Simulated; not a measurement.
A 3-atom cell of MgBr2 started from a crystallographic database, relaxed with r2SCAN+rVV10: it is trigonal, P-3m1 (No. 164); conventional cell a = 3.827 Å, c = 6.270 Å, 26.51 Å³ an atom. Around Mg lie 6 Br at 2.67 Å; around Br lie 3 Mg at 2.67 Å. One-shot G0W0@r2SCAN on a 6×6×2 mesh (contour deformation, no spin-orbit coupling), from an r2SCAN gap of 5.204 eV over the mesh points (the G0W0 gap is direct on the mesh); the number N of bands summed and the screening cutoff rise together. (Simulation; spin polarisation is off.)

| N | cutoff (eV) | 1000/N | G0W0 gap (eV) |
| --- | --- | --- | --- |
| 141 | 80 | 7.092 | 6.774 |
| 311 | 140 | 3.215 | 6.955 |

Q: Lay a straight line in 1000/N through these rows.

A: The slope is -0.0467 eV per unit of 1000/N and the intercept 7.105 eV.

Q: Predict the gap at N = 561 (210 eV).

A: 7.105 + (-0.0467) × 1.783 = 7.022 eV; the run gives 7.032 eV, +0.010 eV from the line.

Q: With that run's result added, what limit do the last two rows suggest?

A: Their slope is (7.032 − 6.955)/(1.783 − 3.215) = -0.0538, which meets 1/N = 0 at 7.13 eV, against 7.105 eV from the first line. The slope steepens, so 1/N isn't yet asymptotic and the true limit probably lies higher still; the k mesh isn't extrapolated.

Spin-orbit coupling is left out.

Run times: 3 timed runs behind this (inputs of 3 atoms) needed 36 s to 12 min of wall time each, on 2 threads of Arm Neoverse V1. Launch command: `dft run input.yaml --threads 2 --pin off --max-ram 3686MiB --backend cpu --events-out ev --progress --plain --runs-dir out`. The hosts were shared, so the times are rough. The program was a development build.
